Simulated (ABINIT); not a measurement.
Write the native input for ABINIT 10.8.3 (patched build) that does the following.

```
Task                                            : single point
Functional                                      : PBE
Potentials or basis                             : JTH PAW PBE v2.0
Cutoff                                          : 517 eV
k mesh                                          : 9 × 9 × 2
Occupations                                     : fermi-dirac, width 0.05 eV
Spin                                            : no spin polarisation
Fine-grid cutoff                                : 1034.03 eV
Exchange and correlation inside the PAW spheres : full angular mesh (pawxcdev 0, this build's default; the released program takes 1)
```

The structure of TaSe2 lies in POSCAR:

```
TaSe2
1.0
    3.4300000000      0.0000000000      0.0000000000
   -1.7150000000      2.9704671350      0.0000000000
    0.0000000000      0.0000000000     12.7100000000
Ta Se
2 4
Direct
    0.0000000000      0.0000000000      0.7500000000  Ta
    0.0000000000      0.0000000000      0.2500000000  Ta
    0.6666666667      0.3333333333      0.8820000000  Se
    0.3333333333      0.6666666667      0.3820000000  Se
    0.6666666667      0.3333333333      0.6180000000  Se
    0.3333333333      0.6666666667      0.1180000000  Se
```

The input as run:

run.abi

```
# Pseudopotentials
pp_dirpath "./"
pseudos "Ta.GGA_PBE-JTH.xml, Se.GGA_PBE-JTH.xml"

# Structure
structure "poscar:POSCAR"
natom 6

# Plane-wave basis
ecut 19.0
pawecutdg 38.0

# k points
kptopt 1
ngkpt 9 9 2
nshiftk 1
shiftk 0.0 0.0 0.0

# Exchange and correlation
ixc 11

# Bands and occupations
nband 30
occopt 3
tsmear 0.00183747

# SCF cycle
nstep 100
tolvrs 1.0e-9

# Output
iomode 3
prtwf 0
prtden 0
prteig 0
prtebands 0
enunit 1
```

Potentials or basis: JTH PAW PBE v2.0.

The run is started by

```console
$ abinit run.abi > log 2>&1
```

Results of the run:

```yaml
Pressure: 3.1 GPa
Largest_force: 0.062 eV/Å
Band_gap_on_the_k_mesh: none (metal or under the smearing width)
Valence_electrons_inside_the_program's_atomic_spheres: Ta 10.52; Se 4.01
```

Caveat: this functional lacks dispersion, which binds the layers, so the pressure and a relaxed spacing across them are unreliable.

It took 100 s on 1 thread of Arm Neoverse V2, with other jobs on the host, peak memory 0.21 GiB.
